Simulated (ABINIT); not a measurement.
Wanted: the native input for an ABINIT 10.8.3 (patched build) run.

- Task: single point
- Functional: PBE
- Potentials or basis: JTH PAW PBE v2.0
- Cutoff: 544 eV
- k mesh: 8 × 8 × 8
- Occupations: fermi-dirac, width 0.05 eV
- Spin: no spin polarisation
- Fine-grid cutoff: 1088.46 eV
- Exchange and correlation inside the PAW spheres: full angular mesh (pawxcdev 0, this build's default; the released program takes 1)

The system is TiAu.

```
Au Ti
1.0
     3.25400    0.00000    0.00000
     0.00000    3.25400    0.00000
     0.00000    0.00000    3.25400
Au Ti
1 1
Direct
  0.00425 0.98622 0.00739
  0.50773 0.50290 0.50176
```

The cell isn't the ideal one: atoms moved at random, drawn with an rms of 0.05 Å.

The input as run:

run.abi

```
pp_dirpath "./"
pseudos "Au.GGA_PBE-JTH.xml, Ti.GGA_PBE-JTH.xml"

acell 3*1.0 Angstrom
rprim
     3.2540000000     0.0000000000     0.0000000000
     0.0000000000     3.2540000000     0.0000000000
     0.0000000000     0.0000000000     3.2540000000
ntypat 2
znucl 79 22
natom 2
typat 1 2
xred
     0.0042540000    -0.0137810000     0.0073940000
     0.5077300000     0.5028980000     0.5017560000
chkprim 0
chksymtnons 0
tolsym 1.0e-6

ecut 544.227725 eV
pawecutdg 40.0

kptopt 1
ngkpt 8 8 8
nshiftk 1
shiftk 0.0 0.0 0.0

ixc 11

nband 16
occopt 3
tsmear 0.05 eV

nstep 100
tolvrs 1.0e-9

iomode 3
prtwf 0
prtden 0
prteig 0
prtebands 0
enunit 2
```

Potentials or basis: JTH PAW PBE v2.0.

Launch:

```sh
$ abinit run.abi > log 2>&1
```

Results of the run:

| Quantity | Value |
| --- | --- |
| Pressure | 1.4 GPa |
| Largest force | 0.163 eV/Å |
| Band gap on the k mesh | none (metal or under the smearing width) |
| Valence electrons inside the program's atomic spheres | Au 9.60; Ti 10.06 |

Wall time 4.1 min on 1 thread of Arm Neoverse V1 (shared host), peak memory 0.23 GiB.
